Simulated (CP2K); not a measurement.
Runs of CP2K 2026.2 on BaC2. Symmetry: I4/mmm, No. 139, tetragonal system. The conventional cell has a = 4.407 Å, b = 4.407 Å, c = 7.269 Å, α = 90.00°, β = 90.00°, γ = 90.00°. Ba (site symmetry 4/mmm) has 10 C at 3.00 to 3.18 Å as nearest neighbours. Around C (site symmetry 4mm) lie 1 C at 1.26 Å. The cell comes from a database or a generator and needn't be the stable form of this composition.

| task | level | potentials or basis | cell | k mesh | smearing | EPS_DEFAULT | k points reduced by the point group | NGRIDS | points a segment of the path (NPOINTS) | bands added on the path | gap on the mesh (eV) | pressure (GPa) | largest force (eV/Å) |
| --- | --- | --- | --- | --- | --- | --- | --- | --- | --- | --- | --- | --- | --- |
| band structure | SCAN | POTENTIAL_UZH Ba GTH-SCAN-q10, C GTH-SCAN-q4; TZVP-MOLOPT-SCAN-GTH basis | as given | 9 × 9 × 9 | fermi-dirac 0.01 eV | 1.0E-9 | yes | 5 | 6 | 6 | 2.00 | (a) | 0.86 |
| band structure | TASK | POTENTIAL_UZH Ba GTH-SCAN-q10, C GTH-SCAN-q4; TZVP-MOLOPT-SCAN-GTH basis | as given | 9 × 9 × 9 | fermi-dirac 0.01 eV | 1.0E-10 | yes | 5 | 6 | 6 | (b) | 5.3 | 1.40 |
| band structure | LDA | GTH_POTENTIALS Ba GTH-PADE-q10, C GTH-PADE-q4; TZVP-MOLOPT-PBE-GTH basis | as given | 9 × 9 × 9 | fermi-dirac 0.05 eV | 1.0E-9 | yes | 5 | 6 | 2 | 1.53 | -3.9 | 0.54 |
| band structure | r2SCAN | POTENTIAL_UZH Ba GTH-SCAN-q10, C GTH-SCAN-q4; TZVP-MOLOPT-SCAN-GTH basis | as given | 9 × 9 × 9 | fermi-dirac 0.1 eV | 1.0E-10 | yes | 4 | 6 | 6 | 1.98 | -0.5 | 0.78 |
| relaxation of cell and atoms | LDA | GTH_POTENTIALS Ba GTH-PADE-q10, C GTH-PADE-q4; DZVP-MOLOPT-PBE-GTH basis | relaxed | 7 × 7 × 7 | fermi-dirac 0.0259 eV | 1.0E-9 | - | 5 | - | - | 1.23 | 0.0 | 0.05 |
| band structure | LDA | GTH_POTENTIALS Ba GTH-PADE-q10, C GTH-PADE-q4; TZVP-MOLOPT-PBE-GTH basis | as given | 9 × 9 × 9 | fermi-dirac 0.01 eV | 1.0E-10 | yes | 5 | 8 | 6 | 1.53 | -3.9 | 0.54 |
| band structure | r2SCAN | POTENTIAL_UZH Ba GTH-SCAN-q10, C GTH-SCAN-q4; TZVP-MOLOPT-SCAN-GTH basis | as given | 9 × 9 × 9 | fermi-dirac 0.0259 eV | 1.0E-9 | yes | 5 | 6 | 6 | 1.98 | -0.5 | 0.78 |
| band structure | LDA | GTH_POTENTIALS Ba GTH-PADE-q10, C GTH-PADE-q4; TZVP-MOLOPT-PBE-GTH basis | as given | 9 × 9 × 9 | fermi-dirac 0.1 eV | 1.0E-9 | yes | 4 | 8 | 4 | 1.53 | -3.9 | 0.54 |

Alike in all rows: no spin polarisation.

Task: Estimate the missing entries.

Result: (a) -0.9; (b) 2.62.

Caveats: spin-orbit coupling is left out, which moves the levels of the heavy elements; the basis of atomic orbitals isn't converged, which shifts pressures, moduli and gaps; the potentials were made for another functional, which shifts forces and pressure (some runs); more than 0.5 GPa of stress was left at the end, so the final cell isn't listed (some runs); an odd mesh through Γ misses points on the zone boundary, where band edges often lie (some runs).

A k mesh can miss the band edges, and the runs leave out spin-orbit coupling on Ba.

Not every run made on this cell is shown here.

Wall times with 3 atoms in the input: r2SCAN band structure (2 runs), 61 to 92 s each on one thread; LDA band structure (3 runs), 78 s to 1.7 min each on one thread; TASK band structure, 96 s on one thread; SCAN band structure, 97 s on one thread; LDA cell relaxation, 2.9 min on 2 threads. They ran on various AMD EPYC and Arm Neoverse processors. Launch command of the longest: `OMP_NUM_THREADS=2 cp2k.psmp -i bac2_vcrelax.inp -o bac2_vcrelax.out`. The times give a sense of scale, and aren't a controlled comparison. The hosts were shared with other jobs.
